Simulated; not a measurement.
2H quadrupole couplings across 8 crystals

Computed with an electronic-structure code: DFT, PBE, plane waves and PAW, scalar-relativistic, 420 eV cutoff. Q = 2.858 mb (Pyykkö 2018), I = 1. The cells come from the COD and the Materials Project (computed, not necessarily observed phases), with the atoms as given or relaxed (PBE, cell held). Calculated pressures reach 3 GPa in size and forces 0.4 eV/Å in them. Spin–orbit coupling is left out. At most two sites a crystal are listed; metals, magnetic cells and gradients under 0.03 × 10²¹ V/m² (0.12 where the gap is under 1 eV) that symmetry doesn't force to zero are left out, and those under about 0.1 are uncertain even in sign.

| crystal | space group | first shell of H | C_Q (MHz) | η |
| --- | --- | --- | --- | --- |
| KAs4H3O12 | P1 | 1 O at 1.07 Å; also 1 O at 1.43 Å | 0.096 | 0.32 |
| H4NClO | P2_1/c | 1 N at 1.04 Å; also 1 O at 2.02 Å, 1 Cl at 2.29 Å | 0.183 | 0.07 |
| H4NClO | P2_1/c | 1 O at 1.01 Å; also 1 N at 1.92 Å, 1 Cl at 2.01 Å | 0.188 | 0.26 |
| TeH2NF5 | P2_1 | 1 N at 1.03 Å; also 1 F at 2.15 Å | 0.228 | 0.13 |
| KAs4H3O12 | P1 | 1 O at 0.99 Å; also 1 O at 1.94 Å | 0.229 | 0.13 |
| TeH2NF5 | P2_1 | 1 N at 1.03 Å; also 2 F at 2.19–2.33 Å | 0.229 | 0.13 |
| CdHC2O3 | P2_1/c | 1 O at 0.98 Å; also 1 O at 1.84 Å | 0.253 | 0.02 |
| CuHO | P1 | 1 O at 0.98 Å; also 1 O at 2.18 Å | 0.255 | 0.02 |
| KMgH3N2 | Pnma | 1 N at 1.03 Å | 0.261 | 0.12 |
| CuHO | P1 | 1 O at 0.98 Å | 0.263 | 0.02 |
| KMgH3N2 | Pnma | 1 N at 1.03 Å | 0.265 | 0.01 |
| MgH2 | P4_2/mnm | 3 Mg at 1.93–1.94 Å | -0.038 | 0.60 |
| LiH | Fm-3m | 6 Li at 2.04 Å | 0 | – |

The crystals are a selection from a larger pool of database entries, not a random sample of it.

Cost: 8 timed runs behind this (inputs of 2 to 28 atoms) took 2.7 s to 10 min of wall time each (median 4.4 min), on 1 to 2 threads of various Arm Neoverse and Intel Xeon processors. Launch command of the longest: `dft run input.yaml --threads 2 --pin off --max-ram 5120MiB --backend cpu --events-out ev --progress --plain --runs-dir out`. The hosts were shared with other jobs. The program was a development build.
